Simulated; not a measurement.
# ZrSe3: the band gap up the ladder of functionals

The task here is to estimate one member of a computed series from the others.

Code: an electronic-structure code. PAW datasets, plane waves. Spin-unpolarised throughout; all numbers are computed.

### The system as given

The cell was relaxed beforehand with r2SCAN+rVV10.

It is monoclinic, P2_1/m (No. 11); a = 5.457 Å, b = 3.764 Å, c = 9.480 Å, β = 97.6° in the conventional setting, 24.12 Å³ an atom. Zr has 8 Se at 2.73–2.90 Å; Se has 4 Zr at 2.73–2.90 Å; Se has 1 Se at 2.35 Å and 2 Zr at 2.74 Å; Se has 1 Se at 2.35 Å and 2 Zr at 2.76 Å.

Structure file:

```cif
data_structure
_symmetry_space_group_name_H-M 'P2_1/m'
_symmetry_Int_Tables_number 11
_cell_length_a 5.4567
_cell_length_b 3.7638
_cell_length_c 9.4798
_cell_angle_alpha 90.000
_cell_angle_beta 97.616
_cell_angle_gamma 90.000
_cell_volume 192.98
loop_
_atom_site_label
_atom_site_type_symbol
_atom_site_symmetry_multiplicity
_atom_site_Wyckoff_symbol
_atom_site_fract_x
_atom_site_fract_y
_atom_site_fract_z
_atom_site_occupancy
Zr1 Zr 2 e 0.28556 0.25000 0.65630 1
Se1 Se 2 e 0.76309 0.25000 0.55475 1
Se2 Se 2 e 0.45641 0.25000 0.17343 1
Se3 Se 2 e 0.88497 0.25000 0.16776 1
```

Set-up of the first run:

Input file input.yaml:

```yaml
crystal:
  lattice:
    - [5.4567403252, 0.0, -0.0048201796]
    - [0.0, 3.763750049, 0.0]
    - [-1.2480607225, 0.0, 9.3973264298]
  atoms:
    - { symbol: Zr, position: [0.2855626192, 0.25, 0.6562981094] }
    - { symbol: Zr, position: [0.7144373808, 0.75, 0.3437018906] }
    - { symbol: Se, position: [0.7630853465, 0.25, 0.5547516652] }
    - { symbol: Se, position: [0.2369146535, 0.75, 0.4452483348] }
    - { symbol: Se, position: [0.4564100438, 0.25, 0.1734311428] }
    - { symbol: Se, position: [0.5435899562, 0.75, 0.8265688572] }
    - { symbol: Se, position: [0.8849707516, 0.25, 0.1677588579] }
    - { symbol: Se, position: [0.1150292484, 0.75, 0.8322411421] }
kpoints:
  mp_grid: { grid: [6, 8, 4] }
  band_path:
    path:
      - [0.0, 0.0, 0.0]
      - [6.271768709464e-35, 0.5, 9.445643026031e-18]
      - [1.30559369859e-20, 0.5, 0.5]
      - [1.30559369859e-20, -8.133893407281e-35, 0.5]
      - [0.0, 0.0, 0.0]
      - [-0.5, 2.673629376144e-19, 0.5]
      - [-0.5, 0.5, 0.5]
      - [6.271768709464e-35, 0.5, 9.445643026031e-18]
      - [-0.5, 0.5, 2.957761686646e-17]
      - [-0.5, 2.673629376144e-19, 2.957761686646e-17]
      - [0.0, 0.0, 0.0]
    npoints: 10
hamiltonian:
  xc: pbe
scf:
  occupations: { method: fermi_dirac, width: 0.02 }
  n_extra_bands: 6
output:
  forces: true
  stress: true
  eigenvalues: true
```

Command:

```
$ dft run input.yaml --threads 2 --pin off --max-ram 18432MiB --backend cpu --events-out ev --progress --plain --runs-dir out
```

Steps of the session up to this table: Band structure with PBE; Single point with r2SCAN; HSE06 at the same geometry; Single point with PBE+SOC; PBE0 at the same geometry.

One table of the session follows, with a row left open; its other results are not shown here.

| level | gap (eV) |
| --- | --- |
| PBE | 0.39 |
| r2SCAN | 0.66 |
| HSE06 | 1.09 |
| PBE+SOC | ? |
| PBE0 | 1.76 |

Estimate the missing values for PBE+SOC.

**Answer.** gap (eV): 0.33. In the column «gap (eV)» it is the lowest.

Meshes: PBE 6×8×4, r2SCAN 6×8×4, HSE06 4×4×2, PBE+SOC 6×8×4, PBE0 4×4×2

PBE+SOC gives the least gap, 0.33 eV, and PBE0 the largest, 1.76 eV. PBE reaches 36 % of the HSE06 value, and r2SCAN 60 %. PBE0 lies 0.67 eV above HSE06, which differs from it by screening the long-range exchange.

To keep in mind: Warnings in the runs' records: stress exchange threshold loose, stress scf threshold loose.

Time and hardware: 5 timed runs behind this (inputs of 8 atoms) took 26 s to 3.1 min of wall time each (median 39 s), on 2 threads of AMD EPYC 7R13 (Zen 3), plus one NVIDIA H100 GPU for 3 of the runs. For example: PBE band structure, 31 s on 2 threads; r2SCAN single point, 39 s on 2 threads; HSE06 single point, 68 s on one NVIDIA H100 GPU, with 2 threads; PBE0 single point, 3.1 min on one NVIDIA H100 GPU, with 2 threads. The times give a sense of scale, and aren't a controlled comparison. The hosts were shared with other jobs. The program was a development build.
